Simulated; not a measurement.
Input and command of a calculation (plane waves; scalar-relativistic PAW potentials unless the input names others):

```yaml
crystal:
  lattice:
    - [15.7, 0.0, 0.0]
    - [0.0, 17.2, 0.0]
    - [0.0, 0.0, 4.357036364]
  atoms:
    - { symbol: Ta, position: [0.4155609002, 0.7350709204, 0.0] }
    - { symbol: Ta, position: [0.4429795859, 0.5484447282, 0.0] }
    - { symbol: Ta, position: [0.427824804, 0.3397183126, 0.0] }
    - { symbol: Ta, position: [0.3218109526, 0.5502313479, 0.5] }
    - { symbol: Ta, position: [0.2913232069, 0.3730317794, 0.5] }
    - { symbol: Ta, position: [0.6781890474, 0.5502313479, 0.0] }
    - { symbol: Ta, position: [0.7086767931, 0.3730317794, 0.0] }
    - { symbol: Ta, position: [0.5844390998, 0.7350709204, 0.5] }
    - { symbol: Ta, position: [0.5570204141, 0.5484447282, 0.5] }
    - { symbol: Ta, position: [0.572175196, 0.3397183126, 0.5] }
    - { symbol: Ru, position: [0.3059137637, 0.6311823381, 0.0] }
    - { symbol: Ru, position: [0.3105429137, 0.4482881023, 0.0] }
    - { symbol: Ru, position: [0.5629532641, 0.6679318886, 0.0] }
    - { symbol: Ru, position: [0.5630341276, 0.4361686868, 0.0] }
    - { symbol: Ru, position: [0.5879420029, 0.2699318956, 0.0] }
    - { symbol: Ru, position: [0.4370467359, 0.6679318886, 0.5] }
    - { symbol: Ru, position: [0.4369658724, 0.4361686868, 0.5] }
    - { symbol: Ru, position: [0.4120579971, 0.2699318956, 0.5] }
    - { symbol: Ru, position: [0.6940862363, 0.6311823381, 0.5] }
    - { symbol: Ru, position: [0.6894570863, 0.4482881023, 0.5] }
basis:
  ecutwfc: 420
kpoints:
  mp_grid: { grid: [1, 1, 12] }
hamiltonian:
  xc: pbe
scf:
  occupations: { method: gaussian, width: 0.05 }
  mixing: { algorithm: anderson, beta: 1.5, ndim: 1, preconditioner: none }
  max_iter: 100
output:
  forces: true
  eigenvalues: true
  stress: true
```

```bash
dft run input.yaml --threads 4 --pin off --max-ram 11264MiB --backend cpu --events-out ev --progress --plain --runs-dir out
```

**Question.** Will this input run?

**Answer.** The program refuses it, because of mixing far too strong (scf.mixing: not typed → {"algorithm": "anderson", "beta": 1.5, "ndim": 1, "preconditioner": "none"}). Without that key it is accepted.

Abridged log:
```
Error: invalid value for `scf.mixing.beta`: must be finite and in (0, 1]; got 1.5
```